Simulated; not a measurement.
# ZrSe2: the cost of one run

Computed with an electronic-structure code (DFT PBE+D3(BJ), scalar-relativistic, plane waves, PAW, unless a step's input says otherwise).

## (1) Starting point

The structure is trigonal, space group P-3m1 (No. 164). Conventional cell: a = 3.360 Å, b = 3.360 Å, c = 5.521 Å, α = 90.00°, β = 90.00°, γ = 120.00°. Ti (site symmetry -3m) is surrounded by 6 S at 2.41 Å. S (site symmetry 3m) has 3 Ti at 2.41 Å as nearest neighbours.

As a file:

```
CELL_PARAMETERS angstrom
2.90425 -1.68009 0.18232
2.90425 1.68009 0.18232
-0.34601 0.00000 5.51061
ATOMIC_POSITIONS crystal
Ti 0.00000 0.00000 0.00000
S 0.66667 0.66667 0.25866
S 0.33333 0.33333 0.74134
```

This cell was relaxed beforehand with the same method: volume 18.00 Å³/atom, gap on the mesh none (metal).

## (2) Swap S → Se, Ti → Zr

ZrSe2 starts from the relaxed positions of TiS2, with all lengths scaled by 1.080 from the atoms' radii.

## (3) A first look at the start (ZrSe2)

File input.yaml:

```yaml
crystal:
  lattice:
    - [3.1369196906, -1.8146825954, 0.1969312491]
    - [3.1369196906, 1.8146825954, 0.1969312491]
    - [-0.373733429, 0.0, 5.9520740008]
  atoms:
    - { symbol: Zr, position: [0.0, 0.0, 0.0] }
    - { symbol: Se, position: [0.666672058, 0.666672058, 0.2586616864] }
    - { symbol: Se, position: [0.333327942, 0.333327942, 0.7413383136] }
basis:
  ecutwfc: 420
kpoints:
  mp_grid: { grid: [6, 6, 4] }
hamiltonian:
  xc: pbe
  dispersion: d3bj
scf:
  occupations: { method: gaussian, width: 0.1 }
output:
  forces: true
  stress: true
  eigenvalues: true
```

Q: Estimate wall time and peak memory on 1 thread of an x86-64 CPU, shared host.

About 2.9 s, with a peak of 0.44 GiB.
